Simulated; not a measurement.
Optical constants of Ga₂AsP

Theory: DFT PBE, scalar-relativistic, plane waves, PAW. Plane waves to 420 eV; Γ-centred k mesh 12×12×12; Gaussian smearing of 0.01 eV. No spin polarisation.

Relaxed structure:
```xyz
4
Lattice="1.9882 1.1479 6.4979 -1.9882 1.1479 6.4979 0.0000 -2.2957 6.4979" Properties=species:S:1:pos:R:3 pbc="T T T"
Ga    0.0000    0.0000   19.4443
Ga    0.0000    0.0000    9.7980
P     0.0000    0.0000   12.1842
As    0.0000    0.0000    2.4341
```

Independent-particle response (no local fields, no excitons) on a 12×12×12 mesh, broadened by 0.1 eV. Light polarised along x. The bands above those solved add 0.09 to ε₁ at zero frequency; that share is added as a constant.

Q: Tabulate n, κ, the reflectivity and the absorption coefficient against photon energy.

A:
| E (eV) | n | κ | R | α (10⁵ cm⁻¹) |
| --- | --- | --- | --- | --- |
| 0.1 | 3.59 | 0.00 | 0.32 | 0.00 |
| 0.4 | 3.63 | 0.00 | 0.32 | 0.00 |
| 0.7 | 3.74 | 0.02 | 0.33 | 0.02 |
| 1.0 | 3.78 | 0.12 | 0.34 | 0.13 |
| 1.3 | 3.88 | 0.18 | 0.35 | 0.24 |
| 1.6 | 4.01 | 0.25 | 0.36 | 0.40 |
| 1.9 | 4.27 | 0.35 | 0.39 | 0.67 |
| 2.2 | 4.85 | 0.94 | 0.45 | 2.09 |
| 2.5 | 4.13 | 1.71 | 0.44 | 4.32 |
| 2.8 | 3.80 | 1.60 | 0.41 | 4.53 |
| 3.1 | 3.67 | 1.51 | 0.39 | 4.74 |
| 3.4 | 3.83 | 1.41 | 0.40 | 4.86 |
| 3.7 | 4.38 | 1.68 | 0.45 | 6.29 |
| 4.0 | 4.46 | 2.51 | 0.51 | 10.17 |
| 4.3 | 4.03 | 4.12 | 0.62 | 17.95 |
| 4.6 | 2.38 | 3.65 | 0.62 | 17.02 |
| 4.9 | 1.96 | 3.16 | 0.58 | 15.70 |
| 5.2 | 1.90 | 2.87 | 0.54 | 15.15 |
| 5.5 | 1.86 | 2.64 | 0.51 | 14.74 |
| 5.8 | 1.71 | 3.01 | 0.58 | 17.68 |
| 6.1 | 1.28 | 2.84 | 0.61 | 17.55 |
| 6.4 | 1.10 | 2.63 | 0.61 | 17.08 |
| 6.7 | 0.95 | 2.48 | 0.62 | 16.82 |
| 7.0 | 0.84 | 2.31 | 0.62 | 16.39 |
| 7.3 | 0.74 | 2.15 | 0.61 | 15.90 |
| 7.6 | 0.70 | 2.01 | 0.60 | 15.48 |
| 7.9 | 0.65 | 1.88 | 0.58 | 15.03 |
| 8.2 | 0.66 | 1.75 | 0.55 | 14.52 |
| 8.5 | 0.73 | 1.73 | 0.51 | 14.89 |
| 8.8 | 0.62 | 1.73 | 0.56 | 15.45 |
| 9.1 | 0.53 | 1.66 | 0.58 | 15.29 |
| 9.4 | 0.47 | 1.56 | 0.59 | 14.83 |

Q: Where is the highest local maximum of ε₂ between 0.3 and 10 eV?

A: At 4.3 eV, where ε₂ = 33.2.

Q: How do the static value and the gaps compare?

A: ε₁(0) = 12.90; on the self-consistent k mesh the Kohn–Sham gap is 0.73 eV and the least direct gap 0.73 eV.

Cost: 1 run of about 2.5 core-minutes, on AMD EPYC 9R45 (Zen 5) (shared hosts).